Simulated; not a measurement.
**Relaxing Ag3O**

The calculation used an electronic-structure code, DFT PBE, scalar-relativistic, plane waves, PAW.

The start is a database structure of Ag3O, space group P-31m (No. 162).

The final relaxation ran on this input, with the default PAW datasets:

```yaml
crystal:
  lattice:
    - [5.3843383357, 0.0, 0.0]
    - [-2.6921691679, 4.6629737813, 0.0]
    - [0.0, 0.0, 5.0328076274]
  atoms:
    - { symbol: Ag, position: [0.3117064541, 0.0, 0.220854553] }
    - { symbol: Ag, position: [0.0, 0.3117064541, 0.220854553] }
    - { symbol: Ag, position: [0.6882935459, 0.6882935459, 0.220854553] }
    - { symbol: Ag, position: [0.0, 0.6882935459, 0.779145447] }
    - { symbol: Ag, position: [0.6882935459, 0.0, 0.779145447] }
    - { symbol: Ag, position: [0.3117064541, 0.3117064541, 0.779145447] }
    - { symbol: O, position: [0.3333333333, 0.6666666667, 0.5] }
    - { symbol: O, position: [0.6666666667, 0.3333333333, 0.5] }
basis:
  ecutwfc: 420
kpoints:
  mp_grid: { grid: [12, 12, 8] }
hamiltonian:
  xc: pbe
scf:
  occupations: { method: gaussian, width: 0.1 }
output:
  forces: true
  stress: true
  eigenvalues: true
relax:
  adjacent_minimum: "off"
  f_tol: 0.01
  max_steps: 80
  cell: { stress_tol: 0.05 }
```

Launched as:

```bash
dft run input.yaml --threads 1 --pin off --max-ram 2560MiB --backend cpu --events-out ev --progress --plain --runs-dir out
```

The run took 2.1 min on 1 thread of Intel(R) Xeon(R) 6975P-C (Granite Rapids) (shared host), peak memory 1 GiB.

The program printed at the end:

```
SCF converged after 9 iterations
Free energy (F): -46673.611993 eV
Harris-Foulkes:  -46673.611993 eV  (|F-HF|=0.00e0)
Internal energy: -46673.604384 eV  (E = F + TS)
E sigma→0 (E₀):  -46673.608189 eV
Entropy (-TS):   -0.007609 eV (-0.951 meV/atom)
Fermi energy:    13.883175 eV
--- Per-component energies (eV) ---
  E_band       = -1618.165426
  E_kinetic    = 3505.778003
  E_local      = -14825.518089  (includes V_loc(G=0)·N_el)
  E_nonlocal   = 583.557413
  E_hartree    = 6626.029730
  E_xc         = -1251.204415
  E_vxc        = -1590.149093  (∫ρ·V_xc dr)
  E_paw        = -23730.526136  (= ΣΔE_a)
  E_vpaw       = -2543.899819  (= ΣTr[D̂ρ^β])
  E_aug_tail   = 0.006700  (compensation charges beyond the density's cutoff)
  E_ewald      = -17581.727590
  E_smearing   = -0.007609  (= −TS)
  E_closure    = 0.000000  (closes the sum)
  Σ components = -46673.611993   (vs F -46673.611993, Δ=0.00e0)
--- Forces (eV/Å), atoms counted from 1 ---
  atom   1  Ag     0.00196048     0.00000000     0.00367959
  atom   2  Ag    -0.00098024     0.00169782     0.00367959
  atom   3  Ag    -0.00098024    -0.00169782     0.00367959
  atom   4  Ag     0.00098024    -0.00169782    -0.00367959
  atom   5  Ag    -0.00196048     0.00000000    -0.00367959
  atom   6  Ag     0.00098024     0.00169782    -0.00367959
  atom   7  O      0.00000000     0.00000000     0.00000000
  atom   8  O      0.00000000     0.00000000     0.00000000
  max |Σ_I F_I| component: 3.47e-18 eV/Å
--- Stress (GPa, compression-positive) ---
       -0.017826       0.000000       0.000000
        0.000000      -0.017826       0.000000
        0.000000       0.000000       0.037929
  P = ⅓ Tr σ = 0.0008 GPa (0.008 kbar)
--- Relaxed structure (3 steps of the walk, 3 accepted, 1 SCFs on fresh bases) ---
  F+E_penalty+E_count = -46673.61199312 eV   max|allowed force component| = 3.680e-3 eV/Å   (the final SCF, on the basis selected at the relaxed cell)
  cell:  # Å, volume = 126.2174 Å³
    - [5.374176, 0.000000, 0.000000]
    - [-2.687088, 4.654173, 0.000000]
    - [0.000000, 0.000000, 5.046205]
  atoms:
    - { symbol: Ag, position: [0.312344, 0.000000, 0.219873] }
    - { symbol: Ag, position: [0.000000, 0.312344, 0.219873] }
    - { symbol: Ag, position: [0.687656, 0.687656, 0.219873] }
    - { symbol: Ag, position: [0.000000, 0.687656, 0.780127] }
    - { symbol: Ag, position: [0.687656, 0.000000, 0.780127] }
    - { symbol: Ag, position: [0.312344, 0.312344, 0.780127] }
    - { symbol: O, position: [0.333333, 0.666667, 0.500000] }
    - { symbol: O, position: [0.666667, 0.333333, 0.500000] }
```

Absolute energies hang on the potentials; compare differences alone.

The result has space group P-31m (No. 162). Around Ag lie 2 O at 2.33 Å; O is coordinated by 6 Ag at 2.33 Å.

Against the elements it lies at -0.05 eV/atom. Formation energies are uncorrected and refer to the elements' standard structures at the same level (O₂ as a molecule).

The k mesh leaves about 4 meV/atom of noise in metals.

A structure relaxed within its symmetry needn't be a true minimum.